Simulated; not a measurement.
Structures of PtC: which is lowest?

Plane-wave DFT with scalar-relativistic PAW potentials, cutoff 420 eV, Γ-centred meshes chosen by cell and gap, Gaussian smearing with energies taken to zero width. Every cell was relaxed (cell and atoms) in a run of its own, within the symmetry of its start. Functional: PBE.

Relaxed structures (starts from databases or built by putting these elements on another compound's sites):
A. Pnma, 8 atoms in the computed cell, a = 7.387 Å, b = 3.108 Å, c = 4.364 Å; sites (symmetry × multiplicity) C .m. × 4, Pt .m. × 4; start: built
B. P6_3mc, 4 atoms in the computed cell, a = 3.224 Å, c = 5.846 Å; sites (symmetry × multiplicity) Pt 3m. × 2, C 3m. × 2; start: built
C. Fm-3m, 2 atoms in the computed cell, a = 4.466 Å; sites (symmetry × multiplicity) Pt m-3m × 4, C m-3m × 4; start: built
D. F-43m, 2 atoms in the computed cell, a = 4.718 Å; sites (symmetry × multiplicity) Pt -43m × 4, C -43m × 4; start: built

**Question.** Rank them by energy. Could pressure change the order?

**Answer.**
```tsv
structure	group	E − E(lowest) (meV/atom)	V (Å³/atom)	gap on mesh (eV)
D	F-43m	0.0	13.13	0.00
B	P6_3mc	48	13.15	0.00
A	Pnma	83	12.52	0.00
C	Fm-3m	578	11.14	0.00
```

D is lowest, 48 meV/atom under B. A is denser by 0.61 Å³/atom, so pressure favours it: ΔE/ΔV, with ΔE in eV and 1 eV/Å³ = 160.2 GPa, gives about 22 GPa for equal enthalpy if both cells were rigid; at such pressures compression changes ΔV much, so this is a scale only. Other structures may lie lower than all of these, and vibrations aren't counted.

Spin-orbit coupling is left out, which matters for the bands of heavy elements.

Timing: 4 timed runs behind this (PBE cell relaxation; inputs of 2 to 8 atoms) needed 24 s to 2.4 min of wall time each, on 1 to 2 threads of Arm Neoverse V1 or Arm Neoverse V2. Launch command of the longest: `dft run input.yaml --threads 2 --pin off --max-ram 5120MiB --backend cpu --events-out ev --progress --plain --runs-dir out`. The hosts were shared, so the times are rough. The program was a development build.
